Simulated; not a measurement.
InHg, relaxation

Launch command:

```bash
dft run input.yaml --threads 2 --pin off --max-ram 3584MiB --backend cpu --events-out ev --progress --plain --runs-dir out
```

input.yaml:

```yaml
crystal:
  lattice:
    - [1.801611, 3.120478, 0.0]
    - [-1.801611, 3.120478, 0.0]
    - [0.0, -2.080319, 4.370943]
  atoms:
    - { symbol: In, position: [0.5, 0.5, 0.5] }
    - { symbol: Hg, position: [0.0, 0.0, 0.0] }
  symmetry: { tolerance: 0.0003 }
kpoints:
  mp_grid: { grid: [9, 9, 9], shift: [0, 0, 0] }
magnetization:
  spin_polarized: false
scf:
  occupations: { method: fermi_dirac }
  lower_state_search: "off"
hamiltonian:
  pseudopotentials: { kind: paw }
  xc: r2scan
basis:
  ecutwfc: 500
  fft_grid_basis: typed
relax:
  max_steps: 40
  cell: { p_target: 0.0 }
output:
  forces: true
  stress: true
  eigenvalues: true
  bader: true
  populations: true
  elf: true
  write_potential: true
  volumetric_format: npy
  dos:
    e_range: [-12, 8]
    de: 0.05
    projected: { site_lists: { Hg: [Hg], In: [In] } }
checkpoint:
  read: saved_state
```

Origin of the cell: a database entry, scaled a little.

The smearing width isn't typed, so it takes its default of 0.1 eV.

The saved state is a converged single point of the same cell.

Steps («new basis» is an SCF on plane waves selected anew at the same cell):

```json
{"step": "1", "ΔF (meV/atom)": "0.0", "max force component (eV/Å)": "0.000", "P (GPa)": "1.74", "volume (Å³)": "49.15", "SCF iterations": "6", "step was": "accepted"}
{"step": "2", "ΔF (meV/atom)": "-5.6", "max force component (eV/Å)": "0.000", "P (GPa)": "0.01", "volume (Å³)": "51.29", "SCF iterations": "7", "step was": "accepted"}
{"step": "3", "ΔF (meV/atom)": "-6.2", "max force component (eV/Å)": "0.000", "P (GPa)": "-0.05", "volume (Å³)": "51.49", "SCF iterations": "7", "step was": "accepted"}
{"step": "4", "ΔF (meV/atom)": "-10.4", "max force component (eV/Å)": "0.000", "P (GPa)": "0.00", "volume (Å³)": "52.27", "SCF iterations": "9", "step was": "accepted"}
{"step": "5", "ΔF (meV/atom)": "19.4", "max force component (eV/Å)": "0.000", "P (GPa)": "-2.94", "volume (Å³)": "58.27", "SCF iterations": "8", "step was": "rejected"}
{"step": "6", "ΔF (meV/atom)": "-10.4", "max force component (eV/Å)": "0.000", "P (GPa)": "0.07", "volume (Å³)": "52.67", "SCF iterations": "10", "step was": "rejected"}
{"step": "7", "ΔF (meV/atom)": "-10.5", "max force component (eV/Å)": "0.000", "P (GPa)": "-0.01", "volume (Å³)": "52.44", "SCF iterations": "11", "step was": "accepted"}
{"step": "8", "ΔF (meV/atom)": "-10.2", "max force component (eV/Å)": "0.000", "P (GPa)": "0.01", "volume (Å³)": "52.81", "SCF iterations": "10", "step was": "rejected"}
{"step": "9", "ΔF (meV/atom)": "-10.6", "max force component (eV/Å)": "0.000", "P (GPa)": "0.00", "volume (Å³)": "52.50", "SCF iterations": "11", "step was": "accepted"}
{"step": "10", "ΔF (meV/atom)": "-10.6", "max force component (eV/Å)": "0.000", "P (GPa)": "-0.01", "volume (Å³)": "52.65", "SCF iterations": "11", "step was": "accepted"}
{"step": "11", "ΔF (meV/atom)": "-10.6", "max force component (eV/Å)": "0.000", "P (GPa)": "0.00", "volume (Å³)": "52.56", "SCF iterations": "10", "step was": "accepted"}
{"step": "12", "ΔF (meV/atom)": "-11.5", "max force component (eV/Å)": "0.000", "P (GPa)": "0.02", "volume (Å³)": "52.56", "SCF iterations": "7", "step was": "new basis"}
```

Step 1, with forces in eV/Å:

```xyz
2
Lattice="1.802 3.120 0.000 -1.802 3.120 0.000 0.000 -2.080 4.371" Properties=species:S:1:pos:R:3:forces:R:3 pbc="T T T" step=1
In    0.000    2.080    2.185    0.000    0.000    0.000
Hg    0.000    0.000    0.000    0.000    0.000    0.000
```

Step 12, with forces in eV/Å:

```xyz
2
Lattice="1.919 3.325 0.000 -1.919 3.325 0.000 0.000 -2.216 4.118" Properties=species:S:1:pos:R:3:forces:R:3 pbc="T T T" step=12
In    0.000    2.216    2.059    0.000    0.000    0.000
Hg    0.000    0.000    0.000    0.000    0.000    0.000
```

| Quantity | Value |
| --- | --- |
| Free energy lowered by | 11.5 meV/atom |
| Volume change | 6.95 % |
| Final pressure | 0.02 GPa |
| Relaxation steps listed | 12 |
| Formation energy (elements under the same functional, gases as molecules, uncorrected) | -0.020 eV/atom |
| Gap on the mesh | none (metal) |

Caveats: no moments, though an odd count or open d shells may carry them; no spin-orbit coupling, though heavy elements are present; the relaxation held the start's symmetry, so the end may be a saddle point.

The run took 57 s on 2 threads of Intel(R) Xeon(R) Platinum 8488C (Sapphire Rapids) (shared host), peak memory 0.64 GiB, from a saved density.
